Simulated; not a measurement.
**Collinear states of VFe**

These are results of an electronic-structure code, DFT r2SCAN, scalar-relativistic, plane waves, PAW, not measurements.

```
CELL_PARAMETERS angstrom
2.91000 0.00000 0.00000
0.00000 2.91000 0.00000
0.00000 0.00000 2.91000
ATOMIC_POSITIONS crystal
V 0.50000 0.50000 0.50000
Fe 0.00000 0.00000 0.00000
```

* plane-wave cutoff: 500 eV
* Γ-centred k-mesh: 14×14×14
* occupation rule: Gaussian smearing, 0.1 eV
* list of starting moments (μB, in atom order): 2 4
* check for lower electronic states after the SCF: off

All runs keep this geometry, which isn't relaxed for the lowest state (largest force there 0.000 eV/Å, pressure 3.1 GPa) and needn't be a stable compound; relaxing each order would shift the differences by some 60 meV/atom, going by the pressures and a bulk modulus of about 150 GPa. Signs run over the atoms with starting moments. r2SCAN tends to overstate moments in metals, so a weak moment here may be absent in the real material. Site moments are spin moments in atom-centred spheres that scale with the neighbour distance. The states are those that the runs reached from these starts; a lower one can exist.

Task: Starts tried: no spin; ferromagnetic; ferrimagnetic in the cell, signs +-. Which state comes out lowest, and what are the moments?

Result: The lowest state is ferrimagnetic, reached from the start “ferromagnetic” and the start “ferrimagnetic in the cell, signs +-”, with site moments (μB) V +1.17, Fe -2.32.

| start | ends | energy above lowest (meV/atom) | site moments (μB) | gap on mesh (eV) | P (GPa) |
| --- | --- | --- | --- | --- | --- |
| no spin | non-magnetic | 245 | none over 0.05 | metal | -15.6 |
| ferromagnetic | ferrimagnetic | 0.00 | V -1.17, Fe +2.32 | metal | 3.1 |
| ferrimagnetic in the cell, signs +- | ferrimagnetic | 0.00 | V +1.17, Fe -2.32 | metal | 3.1 |

Run times: 3 timed runs behind this (r2SCAN single point; inputs of 2 atoms) took 5.5 to 22 s of wall time each, on 2 threads (processor not recorded). The program was a development build.
